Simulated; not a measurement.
## AlAs: Mn on an Al site

Method: DFT PBE, scalar-relativistic, plane waves, PAW. (420 eV cutoff, 2×2×2 k-mesh, shifted by half a step, Gaussian smearing of 0.01 eV, collinear spin)

Host crystal, relaxed:

```
CELL_PARAMETERS angstrom
0.00000 2.86396 2.86396
2.86396 0.00000 2.86396
2.86396 2.86396 0.00000
ATOMIC_POSITIONS crystal
Al 0.00000 0.00000 0.00000
As 0.75000 0.75000 0.75000
```

Supercell of 32 atoms, rows in host cell vectors: 1 1 -3; 1 1 1; 1 -3 1. Atoms relax at the host's cell from a start displaced at random by 0.05 Å near the defect, so other minima may exist. The cell is small, so energies carry finite-size errors of tenths of an eV. The host's Kohn–Sham gap is 1.50 eV. Atoms are taken from and returned to the elements' standard states. Charged cells are corrected for image charges with the computed static dielectric tensor (mean 11.6) and aligned with the host's potential at far atoms (alignment terms reach 0.15 eV; the program doubts the alignment in some charges, where it is up to 0.15 eV). No band-filling term is added, and the Fermi level counts from the host's valence band top.

Defect: Mn on an Al site set at (0.000, 0.000, 0.000) of the host cell. Before relaxation its nearest neighbours are 4 As at 2.48 Å.

```tsv
charge	E_f at the valence band top (eV)	over the neutral state (eV)	moment (μB)	largest move (Å)	atoms near the site
+1	1.90	0.01	3.00	0.05	4 As at 2.44 Å
0	1.88	0.00	4.00	0.03	4 As at 2.48 Å
-1	2.30	0.42	5.00	0.03	4 As at 2.50 Å
```

Among the charges computed the stable one is 0 at the valence band top, changing to -1 at 0.42 eV. In charge +1, 0 the cell has partly filled bands: a level of the defect may be part filled, the carrier may sit in the host's bands, or levels may cross between the k points, so transitions that involve it are doubtful. Without the alignment that the program doubts, the level (+1/0) would lie at 0.05 eV, inside the gap, so these runs don't decide whether the defect changes charge there.

Timing: 7 of the runs behind this needed 1.9 s to 1.9 min of wall time each (median 87 s), on 1 to 10 threads of various Arm Neoverse and Intel Xeon processors (where recorded). Of these: PBE single point, 13 s on 4 threads; PBE relaxation (3 runs), 87 s to 1.9 min each on 4 threads. Launch command of the longest: `dft run input.yaml --threads 4 --pin off --max-ram 10240MiB --backend cpu --events-out ev --progress --plain --runs-dir out`. The times give a sense of scale, and aren't a controlled comparison. Some machines were shared, so the times are rough. The program was a development build.
